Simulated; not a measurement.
# BHO2 (Clinometaborite): properties at the relaxed cell

An exercise on one series of results from a longer session: the logs are not shown, and one member is left open.

Method: DFT PBE+D3(BJ), scalar-relativistic, plane waves, PAW.

## The structure to begin with

It takes space group P2_1/c (No. 14, monoclinic). Conventional cell: a = 6.753 Å, b = 8.947 Å, c = 7.152 Å, α = 90.00°, β = 93.17°, γ = 90.00°. B (site symmetry 1) is surrounded by 4 O at 1.43 to 1.57 Å. Around B (site symmetry 1) lie 3 O at 1.35 to 1.39 Å. B (site symmetry 1) has 3 O at 1.37 to 1.38 Å as nearest neighbours. H (site symmetry 1) has 1 O at 1.01 Å as nearest neighbours. H (site symmetry 1) has 1 O at 1.00 Å as nearest neighbours. O (site symmetry 1) is surrounded by 2 B at 1.38 to 1.46 Å. Around O (site symmetry 1) lie 2 B at 1.38 to 1.39 Å. Only part of the 12 independent sites is listed.

As a file:

```cif
data_structure
_symmetry_space_group_name_H-M 'P2_1/c'
_symmetry_Int_Tables_number 14
_cell_length_a 6.7531
_cell_length_b 8.9467
_cell_length_c 7.1515
_cell_angle_alpha 90.000
_cell_angle_beta 93.172
_cell_angle_gamma 90.000
_cell_volume 431.42
loop_
_atom_site_label
_atom_site_type_symbol
_atom_site_symmetry_multiplicity
_atom_site_Wyckoff_symbol
_atom_site_fract_x
_atom_site_fract_y
_atom_site_fract_z
_atom_site_occupancy
B1 B 4 e 0.83197 0.04146 0.23216 1
B2 B 4 e 0.97040 0.78543 0.25685 1
B3 B 4 e 0.66327 0.83809 0.39594 1
H1 H 4 e 0.63256 0.14033 0.01796 1
H2 H 4 e 0.82235 0.05123 0.92969 1
H3 H 4 e 0.42764 0.87221 0.54244 1
O1 O 4 e 0.99353 0.93496 0.21301 1
O2 O 4 e 0.80480 0.73651 0.34594 1
O3 O 4 e 0.68148 0.98708 0.35498 1
O4 O 4 e 0.88666 0.18940 0.29230 1
O5 O 4 e 0.72520 0.05145 0.03240 1
O6 O 4 e 0.50628 0.78756 0.49257 1
```

This cell was relaxed beforehand with the same method: volume 8.99 Å³/atom, gap on the mesh 6.50 eV.

Set-up of the first run:

input.yaml

```yaml
crystal:
  lattice:
    - [6.7530989965, 0.0, 0.0010110524]
    - [0.0, 8.9466728469, 0.0]
    - [-0.3968105848, 0.0, 7.1405229763]
  atoms:
    - { symbol: B, position: [0.8319666658, 0.0414585001, 0.2321629396] }
    - { symbol: B, position: [0.1680333342, 0.5414585001, 0.2678370604] }
    - { symbol: B, position: [0.1680333342, 0.9585414999, 0.7678370604] }
    - { symbol: B, position: [0.8319666658, 0.4585414999, 0.7321629396] }
    - { symbol: B, position: [0.9704040384, 0.7854328323, 0.2568466457] }
    - { symbol: B, position: [0.0295959616, 0.2854328323, 0.2431533543] }
    - { symbol: B, position: [0.0295959616, 0.2145671677, 0.7431533543] }
    - { symbol: B, position: [0.9704040384, 0.7145671677, 0.7568466457] }
    - { symbol: B, position: [0.6632717213, 0.8380942086, 0.3959380246] }
    - { symbol: B, position: [0.3367282787, 0.3380942086, 0.1040619754] }
    - { symbol: B, position: [0.3367282787, 0.1619057914, 0.6040619754] }
    - { symbol: B, position: [0.6632717213, 0.6619057914, 0.8959380246] }
    - { symbol: H, position: [0.6325558222, 0.140325691, 0.0179624017] }
    - { symbol: H, position: [0.3674441778, 0.640325691, 0.4820375983] }
    - { symbol: H, position: [0.3674441778, 0.859674309, 0.9820375983] }
    - { symbol: H, position: [0.6325558222, 0.359674309, 0.5179624017] }
    - { symbol: H, position: [0.8223450787, 0.0512328064, 0.9296893707] }
    - { symbol: H, position: [0.1776549213, 0.5512328064, 0.5703106293] }
    - { symbol: H, position: [0.1776549213, 0.9487671936, 0.0703106293] }
    - { symbol: H, position: [0.8223450787, 0.4487671936, 0.4296893707] }
    - { symbol: H, position: [0.4276383893, 0.8722149793, 0.5424362134] }
    - { symbol: H, position: [0.5723616107, 0.3722149793, 0.9575637866] }
    - { symbol: H, position: [0.5723616107, 0.1277850207, 0.4575637866] }
    - { symbol: H, position: [0.4276383893, 0.6277850207, 0.0424362134] }
    - { symbol: O, position: [0.9935325594, 0.9349593071, 0.2130117307] }
    - { symbol: O, position: [0.0064674406, 0.4349593071, 0.2869882693] }
    - { symbol: O, position: [0.0064674406, 0.0650406929, 0.7869882693] }
    - { symbol: O, position: [0.9935325594, 0.5650406929, 0.7130117307] }
    - { symbol: O, position: [0.8047953693, 0.7365101835, 0.3459399863] }
    - { symbol: O, position: [0.1952046307, 0.2365101835, 0.1540600137] }
    - { symbol: O, position: [0.1952046307, 0.2634898165, 0.6540600137] }
    - { symbol: O, position: [0.8047953693, 0.7634898165, 0.8459399863] }
    - { symbol: O, position: [0.6814822538, 0.9870814404, 0.3549845037] }
    - { symbol: O, position: [0.3185177462, 0.4870814404, 0.1450154963] }
    - { symbol: O, position: [0.3185177462, 0.0129185596, 0.6450154963] }
    - { symbol: O, position: [0.6814822538, 0.5129185596, 0.8549845037] }
    - { symbol: O, position: [0.8866605321, 0.1894039031, 0.2922961677] }
    - { symbol: O, position: [0.1133394679, 0.6894039031, 0.2077038323] }
    - { symbol: O, position: [0.1133394679, 0.8105960969, 0.7077038323] }
    - { symbol: O, position: [0.8866605321, 0.3105960969, 0.7922961677] }
    - { symbol: O, position: [0.7252013299, 0.0514508712, 0.0324041155] }
    - { symbol: O, position: [0.2747986701, 0.5514508712, 0.4675958845] }
    - { symbol: O, position: [0.2747986701, 0.9485491288, 0.9675958845] }
    - { symbol: O, position: [0.7252013299, 0.4485491288, 0.5324041155] }
    - { symbol: O, position: [0.5062848483, 0.7875576682, 0.4925693783] }
    - { symbol: O, position: [0.4937151517, 0.2875576682, 0.0074306217] }
    - { symbol: O, position: [0.4937151517, 0.2124423318, 0.5074306217] }
    - { symbol: O, position: [0.5062848483, 0.7124423318, 0.9925693783] }
basis:
  ecutwfc: 420
kpoints:
  mp_grid: { grid: [4, 4, 4] }
hamiltonian:
  xc: pbesol
scf:
  occupations: { method: gaussian, width: 0.02 }
output:
  forces: true
  stress: true
  eigenvalues: true
relax:
  adjacent_minimum: "off"
  f_tol: 0.005
  max_steps: 50
  cell: { stress_tol: 0.05 }
```

Started as:

```
> dft run input.yaml --threads 8 --pin off --max-ram 22528MiB --backend cpu --events-out ev --progress --plain --runs-dir out
```

Among the steps run: Relaxing with PBEsol; The cell under PBE; The cell under LDA; The cell under r2SCAN.

One of the session's tables, all rows but one given; the rest of the session is left out.

It belongs to the step «One structure, several functionals». 

| functional | a (Å) | b (Å) | c (Å) | volume (Å³/atom) | gap on the mesh (eV) |
| --- | --- | --- | --- | --- | --- |
| PBE+D3(BJ) | 6.753 | 8.947 | 7.152 | 8.99 | 6.50 |
| PBEsol | 6.764 | 8.895 | 7.305 | 9.15 | 6.34 |
| PBE | ? | ? | ? | ? | ? |
| LDA | 6.602 | 8.806 | 6.810 | 8.23 | 6.45 |
| r2SCAN | 6.761 | 8.867 | 7.114 | 8.87 | 7.09 |

Estimate the missing values for PBE.

**Answer.** a (Å): 6.926; b (Å): 8.932; c (Å): 7.693; volume (Å³/atom): 9.91; gap on the mesh (eV): 6.21. In the column «a (Å)» it is the highest.

Wall-clock times with 48 atoms in the input, where recorded: PBE+D3(BJ) cell relaxation, 6.3 min; r2SCAN cell relaxation, 12 min; PBEsol cell relaxation, 13 min; LDA cell relaxation, 14 min; PBE cell relaxation, 19 min. They ran on 8 threads of Intel Xeon at 2.5 GHz (Skylake/Cascade Lake). This isn't a like-for-like benchmark. The hosts were shared with other jobs. The program was a development build.
